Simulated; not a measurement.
## Calculated coordination and ¹¹³In quadrupole coupling for NaIn10CuS16

Cell: a computed structure from the Materials Project (it need not be an observed phase).

Space group P-4m2 (No. 115); a = 7.7628, c = 10.9884 Å.

```csv
site,Wyckoff,site symmetry,x,y,z
Na,1c,-4m2,0.5000,0.5000,0.5000
In2,4j,.m.,0.0000,0.7429,0.6376
In3,4k,.m.,0.5000,0.2317,0.1251
In10,2g,2mm.,0.0000,0.5000,0.2475
Cu,1a,-4m2,0.0000,0.0000,0.0000
S13,4j,.m.,0.0000,0.2333,0.3856
S14,4k,.m.,0.5000,0.7298,0.8835
S21,4j,.m.,0.0000,0.2506,0.8769
S22,4k,.m.,0.5000,0.7725,0.3591
```

One atom of each set is listed.

Level of theory: DFT, PBE, plane waves and PAW, scalar-relativistic, 420 eV cutoff, Γ-centred 5×5×3 k-points, Fermi–Dirac smearing 0.05 eV.

Q(¹¹³In) = 761.0 mb.

Question: Order the In environments from the weakest to the strongest quadrupole coupling.
A. In3: 6 S at 2.57–2.74 Å
B. In2: 6 S at 2.58–2.77 Å
C. In10: 4 S at 2.54–2.57 Å

Answer: C (21.1 MHz, η = 0.88), B (52.6 MHz, η = 0.41), A (68.7 MHz, η = 0.45).

With no gap above 0.1 eV, as in a metal, the gradients can converge slowly in k. Without spin–orbit coupling (the program notes it for In) the gradients can shift by some per cent, and by up to a factor of two, as the program warns. Semilocal functionals make gaps too small and can close them, so the real compound need not be a metal.

Timing: the run behind this (28 atoms in its input) took 2.5 min (wall time) on one thread of Intel Xeon Platinum 8488C (Sapphire Rapids). Command: `dft run input.yaml --threads 1 --pin off --max-ram 2560MiB --backend cpu --events-out ev --progress --plain --runs-dir out`. The host was shared with other jobs. The program was a development build.
